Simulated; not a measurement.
A relaxation computed with an electronic-structure code, from input to last step.

```yaml
crystal:
  lattice:
    - [4.9589, 0.0, 0.0]
    - [0.0, 4.9589, 0.0]
    - [0.0, 0.0, 4.8396]
  atoms:
    - { symbol: In, position: [0.0, 0.0, 0.0] }
    - { symbol: In, position: [0.5, 0.5, 0.0] }
    - { symbol: Bi, position: [0.0, 0.5, 0.3918] }
    - { symbol: Bi, position: [0.5, 0.0, 0.6082] }
basis:
  ecutwfc: 500
kpoints:
  mp_grid: { grid: [8, 8, 10] }
hamiltonian:
  xc: r2scan
scf:
  occupations: { method: gaussian, width: 0.1 }
output:
  forces: true
  stress: true
  eigenvalues: true
relax:
  adjacent_minimum: "off"
  f_tol: 0.01
  max_steps: 40
```

```bash
dft run input.yaml --threads 1 --pin off --max-ram 2560MiB --backend cpu --events-out ev --progress --plain --runs-dir out
```

These are results of an electronic-structure code, DFT r2SCAN, scalar-relativistic, plane waves, PAW, not measurements.

Of 3 frames 3 are shown, positions in Å and forces in eV/Å; the SCF threshold varies from step to step.

```xyz
4
Lattice="4.9589 0.0000 0.0000 0.0000 4.9589 0.0000 0.0000 0.0000 4.8396" Properties=species:S:1:pos:R:3:forces:R:3 pbc="T T T" step=1 free_energy_over_end_meV_per_atom=3.11
In    0.0000    0.0000    0.0000    0.0000    0.0000    0.0000
In    2.4794    2.4794    0.0000    0.0000    0.0000    0.0000
Bi    0.0000    2.4794    1.8962    0.0000    0.0000   -0.2124
Bi    2.4794    0.0000    2.9434    0.0000    0.0000    0.2124
4
Lattice="4.9589 0.0000 0.0000 0.0000 4.9589 0.0000 0.0000 0.0000 4.8396" Properties=species:S:1:pos:R:3:forces:R:3 pbc="T T T" step=2 free_energy_over_end_meV_per_atom=0.04
In    0.0000    0.0000    0.0000    0.0000    0.0000    0.0000
In    2.4794    2.4794    0.0000    0.0000    0.0000    0.0000
Bi    0.0000    2.4794    1.8324    0.0000    0.0000    0.0272
Bi    2.4794    0.0000    3.0072    0.0000    0.0000   -0.0272
4
Lattice="4.9589 0.0000 0.0000 0.0000 4.9589 0.0000 0.0000 0.0000 4.8396" Properties=species:S:1:pos:R:3:forces:R:3 pbc="T T T" step=3 free_energy_over_end_meV_per_atom=0.00
In    0.0000    0.0000    0.0000    0.0000    0.0000    0.0000
In    2.4794    2.4794    0.0000    0.0000    0.0000    0.0000
Bi    0.0000    2.4794    1.8397    0.0000    0.0000   -0.0031
Bi    2.4794    0.0000    2.9999    0.0000    0.0000    0.0031
```

It took 4.8 min on 1 thread of Intel(R) Xeon(R) Processor @ 2.50GHz (Skylake/Cascade Lake), on a shared host, peak memory 0.87 GiB.

Spin–orbit coupling is left out, which can shift energies with elements as heavy as these.